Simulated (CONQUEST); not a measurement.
Runs of CONQUEST 1.3 on SnS2 (Berndtite-2T). Symmetry: P-3m1, No. 164, trigonal system. Conventional cell: a = 3.639 Å, b = 3.639 Å, c = 5.868 Å, α = 90.00°, β = 90.00°, γ = 120.00°. Sn (site symmetry -3m) is surrounded by 6 S at 2.56 Å. S (site symmetry 3m) has 3 Sn at 2.56 Å as nearest neighbours. 

| task | level | potentials or basis | cell | gap on the mesh (eV) | pressure (GPa) | V0 of scaled cells (Å³/atom) | B0 (GPa) | largest force (eV/Å) |
| --- | --- | --- | --- | --- | --- | --- | --- | --- |
| equation of state | PBEsol | PseudoDojo NC PBEsol, DZP, grid of 36 × 60 × 60 points | as given | - | - | 23.14 | 75 | - |
| single point | PBE | PseudoDojo NC PBE, DZP, grid cutoff 120 Ha | as given | 1.35 | 5.6 | - | - | 0.45 |
| single point | PBE | PseudoDojo NC PBE, DZ, grid cutoff 120 Ha | as given | 1.39 | (a) | - | - | (b) |
| equation of state | LDA | PseudoDojo NC LDA, DZP, grid of 36 × 60 × 60 points | as given | - | - | (c) | 82 | - |
| single point | PBE | PseudoDojo NC PBE, SZP, grid cutoff 120 Ha | as given | 1.28 | 7.7 | - | - | 0.93 |
| single point | PBE | PseudoDojo NC PBE, SZP, grid cutoff 120 Ha | atoms moved at random, drawn with an rms of 0.05 Å | 1.30 | 8.5 | - | - | 1.66 |
| single point | PBE | PseudoDojo NC PBE, DZ, grid cutoff 120 Ha | atoms moved at random, drawn with an rms of 0.05 Å | 1.40 | 12.9 | - | - | 2.14 |
| single point | PBE | PseudoDojo NC PBE, DZP, grid cutoff 120 Ha | atoms moved at random, drawn with an rms of 0.05 Å | 1.38 | 6.4 | - | - | 1.12 |
| single point | PBE | PseudoDojo NC PBE, SZ, grid cutoff 120 Ha | atoms moved at random, drawn with an rms of 0.05 Å | 1.23 | 19.5 | - | - | 2.91 |
| single point | PBE | PseudoDojo NC PBE, SZ, grid cutoff 120 Ha | as given | 1.22 | 18.5 | - | - | 2.16 |

Alike in all rows: no spin polarisation; k mesh 7 × 5 × 4; smearing fermi-dirac 0.05 eV.

Q: Estimate the missing entries.

A: (a) 12.0; (b) 1.51; (c) 22.59.

Caveats: the basis of atomic orbitals isn't converged, which shifts pressures, moduli and gaps; spin-orbit coupling is left out, which moves the levels of the heavy elements (some runs); an odd mesh through Γ misses points on the zone boundary, where band edges often lie (some runs); the atomic basis is small (some runs); this functional lacks dispersion, which binds the layers, so the pressure and a relaxed spacing across them are unreliable (some runs); the box holds several primitive cells, so bands are folded and the points are those of the box's own zone (some runs); the DZP basis gives volumes some 2 % larger than converged bases do, and moduli off by several per cent (some runs).

A k mesh can miss the band edges, and the runs leave out spin-orbit coupling on Sn.

Wall-clock times: PBE single point (8 runs), 8.4 to 34 s each on one thread of AMD EPYC 9R45 (Zen 5); LDA equation of state, 6.4 min on one thread of AMD EPYC 7R13 (Zen 3); PBEsol equation of state, 8.3 min on one thread of Intel Xeon Platinum 8375C (Ice Lake). Each time covers all that its run computed. The hosts were shared with other jobs.
